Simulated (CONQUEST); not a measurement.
TaS2 under changes of volume

One of the cells (20.191 Å³/atom); the others are scaled copies at fixed shape and fractional positions:

```
Ta S
1.0
     3.33852    0.00000    0.00000
     0.00000    5.78249    0.00000
     0.00000    0.00000   12.55107
Ta S
4 8
Direct
  0.00000 0.00000 0.25000
  0.50000 0.50000 0.25000
  0.00000 0.00000 0.75000
  0.50000 0.50000 0.75000
  0.00000 0.66667 0.62653
  0.50000 0.16667 0.62653
  0.00000 0.33333 0.12653
  0.50000 0.83333 0.12653
  0.00000 0.33333 0.37347
  0.50000 0.83333 0.37347
  0.00000 0.66667 0.87347
  0.50000 0.16667 0.87347
```

The cell is a database's computed one.

| Property | Result |
| --- | --- |
| Program | CONQUEST 1.3 |
| Functional | PBE |
| Potentials or basis | PseudoDojo NC PBE, DZ, grid of 32 × 60 × 120 points |
| k mesh | 8 × 5 × 3 |
| Occupations | fermi-dirac, width 0.05 eV |
| Spin | no spin polarisation |

```csv
volume (Å³/atom),energy over the lowest point (meV/atom),pressure (GPa),largest force (eV/Å)
18.980,90.35,15.9,2.690
19.384,55.39,12.1,2.234
19.788,29.66,8.5,1.814
20.191,12.25,5.4,1.435
20.595,?,?,?
20.999,0.00,-0.2,0.720
21.403,3.41,-2.5,0.411
```

Problem. What does the run at 20.595 Å³/atom give?

Solution. Energy over the lowest point 2.65 meV/atom; pressure 2.4 GPa; largest force 1.059 eV/Å.

Worked out: A Birch-Murnaghan fit of order 3 (a polynomial in V^(-2/3)) to the other rows has its minimum at 20.97 Å³/atom with B0 = V·E''(V) = 130 GPa and B' = 4.0 at fixed shape and positions, which overstates the stiffness. It gives 2.67 meV/atom at 20.595 Å³/atom, against the run's 2.65, and -dE/dV = 2.4 GPa, against 2.4.

Energies are extrapolated to zero smearing.

Caveats: the atomic basis is small; this functional lacks dispersion, which binds the layers, so the pressure and a relaxed spacing across them are unreliable; the basis of atomic orbitals isn't converged, which shifts pressures, moduli and gaps; forces of over 1 eV/Å show positions far from the minimum, so gaps and moduli don't describe the material at rest (some runs).

Run times: 7 timed runs behind this (PBE equation of state) took 86 to 99 s of wall time each (median 96 s), on one thread of AMD EPYC 9R14 (Zen 4). Launch command: `Conquest`. The hosts were shared, so the times are rough.
